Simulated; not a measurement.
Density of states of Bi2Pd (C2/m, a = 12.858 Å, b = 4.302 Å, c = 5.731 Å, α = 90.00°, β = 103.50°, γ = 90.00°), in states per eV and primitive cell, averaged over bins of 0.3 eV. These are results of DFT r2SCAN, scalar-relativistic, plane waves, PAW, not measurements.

Cutoff 500 eV; k points 10×10×6 on the computed 6-atom cell (Γ-centred); Gaussian smearing, width 0.10 eV; no spin polarisation.

The cell is relaxed at this level. The states (both spins) are summed by tetrahedra on a 15×15×9 mesh at the self-consistent density. Energies are bin centres; the table starts no lower than −8 eV and ends at 6 eV, or lower where the solved bands end.

It is a metal at this level.

| E − E_F (eV) | total | Bi 6p | Pd 4d | Bi 6s | Pd 4s |
| --- | --- | --- | --- | --- | --- |
| -5.80 | 0.65 | 0.48 | 0.13 | 0.01 | 0.01 |
| -5.50 | 1.81 | 1.26 | 0.45 | 0.03 | 0.02 |
| -5.20 | 4.01 | 2.34 | 1.50 | 0.07 | 0.03 |
| -4.90 | 5.87 | 3.13 | 2.53 | 0.09 | 0.03 |
| -4.60 | 5.48 | 2.40 | 2.88 | 0.11 | 0.02 |
| -4.30 | 6.50 | 2.20 | 4.05 | 0.16 | 0.01 |
| -4.00 | 10.84 | 2.54 | 7.94 | 0.24 | 0.01 |
| -3.70 | 6.69 | 1.58 | 4.89 | 0.15 | 0.01 |
| -3.40 | 9.64 | 2.25 | 7.16 | 0.15 | 0.01 |
| -3.10 | 9.01 | 1.77 | 7.04 | 0.12 | 0.00 |
| -2.80 | 8.98 | 1.50 | 7.24 | 0.14 | 0.00 |
| -2.50 | 7.86 | 1.96 | 5.63 | 0.16 | 0.01 |
| -2.20 | 6.28 | 2.69 | 3.21 | 0.24 | 0.01 |
| -1.90 | 3.90 | 2.01 | 1.64 | 0.15 | 0.00 |
| -1.60 | 4.11 | 2.40 | 1.42 | 0.18 | 0.00 |
| -1.30 | 3.56 | 2.21 | 1.06 | 0.18 | 0.00 |
| -1.00 | 3.38 | 2.20 | 0.90 | 0.17 | 0.00 |
| -0.70 | 3.47 | 2.41 | 0.75 | 0.17 | 0.00 |
| -0.40 | 2.84 | 2.07 | 0.51 | 0.13 | 0.00 |
| -0.10 | 2.20 | 1.61 | 0.37 | 0.11 | 0.00 |
| 0.20 | 2.32 | 1.73 | 0.37 | 0.11 | 0.00 |
| 0.50 | 2.66 | 2.01 | 0.40 | 0.12 | 0.00 |
| 0.80 | 2.76 | 2.11 | 0.39 | 0.10 | 0.00 |
| 1.10 | 2.68 | 2.11 | 0.31 | 0.09 | 0.00 |
| 1.40 | 2.89 | 2.31 | 0.30 | 0.08 | 0.00 |
| 1.70 | 3.22 | 2.59 | 0.28 | 0.06 | 0.00 |
| 2.00 | 3.67 | 2.98 | 0.31 | 0.06 | 0.00 |
| 2.30 | 3.12 | 2.53 | 0.27 | 0.04 | 0.00 |
| 2.60 | 3.30 | 2.72 | 0.26 | 0.03 | 0.00 |
| 2.90 | 3.37 | 2.83 | 0.25 | 0.02 | 0.00 |
| 3.20 | 4.27 | 3.64 | 0.29 | 0.02 | 0.00 |
| 3.50 | 3.54 | 3.05 | 0.21 | 0.01 | 0.00 |
| 3.80 | 1.65 | 1.38 | 0.10 | 0.01 | 0.00 |
| 4.10 | 0.84 | 0.28 | 0.02 | 0.00 | 0.00 |
| 4.40 | 1.54 | 0.19 | 0.02 | 0.00 | 0.00 |
| 4.70 | 2.05 | 0.23 | 0.02 | 0.00 | 0.00 |
| 5.00 | 3.41 | 0.41 | 0.03 | 0.00 | 0.00 |
| 5.30 | 2.75 | 0.33 | 0.02 | 0.00 | 0.00 |
| 5.60 | 2.29 | 0.22 | 0.02 | 0.00 | 0.00 |

The columns after the total are the Löwdin projections on the occupied valence shells of the potentials. The rest of the total lies in shells that are empty in the free atom, which aren't projected, and between the atoms.

Spin-orbit coupling is left out, which matters for the bands of heavy elements.

Time and hardware: 3 timed runs behind this took 31 s to 6.6 min of wall time each, on one thread of Intel Xeon 6975P-C (Granite Rapids), where recorded. Of these: r2SCAN single point, 6.6 min. Launch command of the longest: `dft run input.yaml --threads 1 --pin off --max-ram 2560MiB --backend cpu --events-out ev --progress --plain --runs-dir out`. Some hosts were shared with other jobs. The program was a development build.
